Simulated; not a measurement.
Trial structures of KI

KI was placed in 13 structures, taken from a database of computed structures, borrowed from other compounds or built from prototypes, and relaxed with PBEsol and then r2SCAN+rVV10 in a plane-wave code, symmetry kept. Energies are static, from a final single point; gaps are the least over its mesh and special points. Computed values for non-magnetic cells; some structures come from databases, others from prototypes and may be hypothetical.

| start | ends in | volume (Å³/atom) | energy, r2SCAN+rVV10 (meV/atom) | gap, r2SCAN+rVV10 (eV) | shaken (PBEsol) |
| --- | --- | --- | --- | --- | --- |
| HgF type (No. 139) | I4/mmm | 50.32 | 107 | 4.13 | distorts, same energy |
| wurtzite | P6_3/mmc | 53.85 | 94 | 4.22 | returns (16 atoms) |
| h-MgO type | P6_3/mmc | 53.79 | 94 | 4.22 | returns (16 atoms) |
| database cell Fm-3m (2 atoms) | Fm-3m | 42.94 | 0 | 4.58 | returns (16 atoms) |
| NiAs type | P6_3/mmc | 43.11 | 21 | 4.48 | returns (16 atoms) |
| zincblende | F-43m | 60.38 | 177 | 4.37 | returns (16 atoms) |
| BeO type (No. 186) | P6_3/mmc | 53.85 | 94 | 4.22 | returns (16 atoms) |
| rocksalt | Fm-3m | 42.99 | 0 | 4.58 | returns (16 atoms) |
| database cell Cmcm (4 atoms) | P6_3/mmc | 43.09 | 21 | 4.48 | returns (16 atoms) |
| BeS type (No. 216) | F-43m | 60.33 | 177 | 4.37 | returns (16 atoms) |
| CsCl type | Pm-3m | 38.07 | 41 | 4.07 | returns (16 atoms) |
| BN type (No. 160) | R3m | 60.45 | 177 | 4.36 | returns (16 atoms) |
| CsCl type (No. 221) | Pm-3m | 37.96 | 41 | 4.08 | returns (16 atoms) |

Energies count from the lowest cell; the last column tells what a randomly displaced small cell does when relaxed without symmetry, which tests only the distortions that fit it.

Of the symmetric cells the lowest is the one started from rocksalt, which ends in Fm-3m (No. 225), 21 meV an atom below the next (NiAs type). Other structures, not tried here, could lie lower.

The start from database cell Fm-3m (2 atoms) relaxes into the same structure as rocksalt. The start from database cell Cmcm (4 atoms) relaxes into the same structure as NiAs type. The start from CsCl type (No. 221) relaxes into the same structure as CsCl type. The start from BeO type (No. 186), wurtzite relaxes into the same structure as h-MgO type. The start from BeS type (No. 216), BN type (No. 160) relaxes into the same structure as zincblende.

The cells in order of energy (the first three):
- rocksalt: Fm-3m, 42.99 Å³ an atom. Around K lie 6 I at 3.50 Å; around I lie 6 K at 3.50 Å.
- NiAs type: P6_3/mmc, 43.11 Å³ an atom. K is surrounded by 6 I at 3.51 Å; I is surrounded by 6 K at 3.51 Å.
- CsCl type: Pm-3m, 38.07 Å³ an atom. Around K lie 8 I at 3.67 Å; around I lie 8 K at 3.67 Å.

The lowest symmetric cell:
```xyz
2
Lattice="0.0000 3.5031 3.5031 3.5031 0.0000 3.5031 3.5031 3.5031 0.0000" Properties=species:S:1:pos:R:3 pbc="T T T"
K     0.0000    0.0000    0.0000
I     3.5031    3.5031    3.5031
```

No spin-orbit coupling is included; it can move band edges with weight on the heavy atoms by tenths of an eV.

Wall times: r2SCAN+rVV10 single point (13 runs, 2 to 4 atoms), 4.2 to 33 s each on 2 threads; r2SCAN+rVV10 relaxation (13 runs, 2 to 4 atoms), 7.1 s to 4.8 min each on 2 threads; PBEsol relaxation (26 runs, 2 to 16 atoms), 1.9 s to 3.7 min each on 2 threads, plus one NVIDIA H100 GPU for 13 of the runs. They ran on 2 threads of AMD EPYC 7R13 (Zen 3) or Arm Neoverse N1, plus one NVIDIA H100 GPU for 13 of the runs. Launch command of the longest: `dft run input.yaml --threads 2 --pin off --max-ram 29491MiB --backend cpu --events-out ev --progress --plain --runs-dir out`. Each time covers all that its run computed. The hosts were shared with other jobs. The program was a development build.
